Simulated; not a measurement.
Ga2O3:

```
Ga O
1.0
     2.49125    1.43832    4.47767
    -2.49125    1.43832    4.47767
     0.00000   -2.87665    4.47767
Ga O
4 6
Direct
  0.32754 0.37303 0.43393
  0.12269 0.19965 0.13099
  0.65757 0.66816 0.60678
  0.81180 0.86061 0.86442
  0.57197 0.93750 0.25977
  0.29310 0.54461 0.89917
  0.96916 0.19729 0.57532
  0.48827 0.00283 0.76204
  0.74937 0.42509 0.02939
  0.00853 0.79124 0.43819
```

Base run:

- Program: an electronic-structure code
- Functional: PBEsol
- Potentials or basis: built-in PAW
- Cutoff: 420 eV (not typed: the program's choice for these potentials)
- k mesh: 7 × 7 × 7
- Occupations: fermi-dirac, width 0.05 eV
- Spin: no spin polarisation

Its results: band gap on the k mesh 1.76 eV, direct; pressure 13.0 GPa; largest force 6.502 eV/Å.

The run is repeated on the same cell with these changes: functional from PBEsol to PBE; k mesh from 7 × 7 × 7 to 2 × 2 × 2. What comes out?

Band gap on the k mesh 1.80 eV, direct; pressure 20.6 GPa; largest force 6.801 eV/Å.

Several settings changed at once, so the effect can't be laid on one alone.

Caveats: some runs use coarse meshes; forces of over 1 eV/Å show positions far from the minimum, so gaps and moduli don't describe the material at rest; the PAW data sets come from PBE, with cores solved anew for the run's functional, which leaves a small shift of forces and pressure (some runs); so large a pressure means that the cell lies far from this level's equilibrium, or that cutoff or potentials fall short (some runs).

Wall time of the runs with 10 atoms in the input: PBE single point, 0.89 s; PBEsol band structure, 64 s. They ran on 4 threads of Arm Neoverse V1. Launch command: `dft run input.yaml --threads 4 --pin off --max-ram 11264MiB --backend cpu --events-out ev --progress --plain --runs-dir out`. The times give a sense of scale, and aren't a controlled comparison. The hosts were shared with other jobs. The program was a development build.
